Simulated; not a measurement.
Level of theory: DFT PBE, scalar-relativistic, plane waves, PAW. Settings: cutoff 420 eV, Γ-centred meshes spaced at most about 0.3 Å⁻¹, and about 0.25 Å⁻¹ or finer for metals (2π included), Gaussian smearing. No spin polarisation.

Temperature and zero-point effects are left out.

**Question.** Order these relaxed structures of Cs2S3 by energy, lowest first, with the energy over the lowest of them.
A. Space group Cmc2_1 (No. 36), orthorhombic, a = 7.832 Å, b = 11.199 Å, c = 8.410 Å. Cs on its first site has 7 S at 3.42–3.71 Å, 1 Cs at 4.03 Å and 1 S at 4.16 Å; Cs on its second site has 7 S at 3.50–3.75 Å and 1 Cs at 4.03 Å; S on a site of symmetry m is surrounded by 2 S at 2.10 Å and 2 Cs at 3.42–3.50 Å; around S on a site of symmetry 1 lie 1 S at 2.10 Å, 1 S at 3.41 Å and 6 Cs at 3.55–3.75 Å.
B. Space group P-3m1 (No. 164), trigonal, a = 4.282 Å, c = 11.242 Å. Cs is surrounded by 3 S at 3.33 Å, 1 S at 3.63 Å, 3 S at 4.01 Å and 6 Cs at 4.28 Å; around S on a site of symmetry -3m lie 6 Cs at 3.33 Å; S on a site of symmetry 3m is surrounded by 3 S at 2.52 Å, 1 Cs at 3.63 Å and 3 Cs at 4.01 Å.

**Answer.** A (0 meV/atom), B (535 meV/atom). Counting S atoms around Cs (those within 1.25 times the shortest such distance or 1.15 times the sum of covalent radii; a plus sign parts nearer from farther groups; a slash parts the counts of unlike sites): A has Cs 7/7+1; B has Cs 3+1+3. A holds S–S units of three or more atoms (shortest 2.10 Å); in B the shortest S–S distance is 2.52 Å, near bonding range too. Origin: A, reached from a cell as deposited in COD, among other starts; B, invented.

A magnetic state wasn't ruled out in cells without spin, among them P-3m1. Cells relaxed within their symmetry can be saddle points. Some types were kept out of the candidates beforehand, so the set may lack a known form.
